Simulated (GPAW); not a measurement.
Crystal: ScAs.

```xyz
2
Lattice="0.0000 2.7320 2.7320 2.7320 0.0000 2.7320 2.7320 2.7320 0.0000" Properties=species:S:1:pos:R:3 pbc="T T T"
As    2.7320    2.7320    2.7320
Sc    0.0000    0.0000    0.0000
```

```yaml
Program: GPAW 26.7.0
Task: relaxation of cell and atoms
Functional: RPBE
Dispersion: D3(BJ)
Potentials_or_basis: the program's PAW data sets (release 1.2.1) made for this functional
Cutoff: 600 eV
Basis: pw
k_mesh: 8 × 8 × 8
Occupations: fermi-dirac, width 0.05 eV
Spin: no spin polarisation
```

At the start: pressure -19.0 GPa; volume 20.39 Å³/atom.

How do energy, volume and symmetry change on relaxing?

Over 5 steps the energy falls by 277.4 meV/atom and the volume is 16.44 Å³/atom (-19.4 %); space group Fm-3m (No. 225, to 0.05 Å).

Step by step:
| step | energy change (eV) | largest force (eV/Å) | pressure (GPa) | volume (Å³) |
| --- | --- | --- | --- | --- |
| 1 | 0.0000 | 0.0000 | -18.98 | 40.78 |
| 2 | -0.2247 | 0.0000 | -15.89 | 38.72 |
| 3 | -0.5363 | 0.0000 | 5.19 | 31.69 |
| 4 | -0.5544 | 0.0000 | -0.76 | 33.06 |
| 5 | -0.5549 | 0.0000 | -0.03 | 32.87 |

Final structure:
```
As Sc
1.0
     0.00000    2.54257    2.54257
     2.54257    0.00000    2.54257
     2.54257    2.54257    0.00000
As Sc
1 1
Cartesian
  2.5426 2.5426 2.5426
  0.0000 0.0000 0.0000
```

Caveat: the real-space grid changes only in steps as the cell moves; the volume moved by over 15 % at a fixed basis, so the end points are rough; the volume moved by -19 % from the deposited cell, more than functionals usually miss; pairwise dispersion overbinds metals, which lowers pressure and volume.

Timing: the RPBE+D3(BJ) cell relaxation behind this (2 atoms in its input) needed 59 s of wall time on one thread of Arm Neoverse V2. The host was shared, so the time is rough.
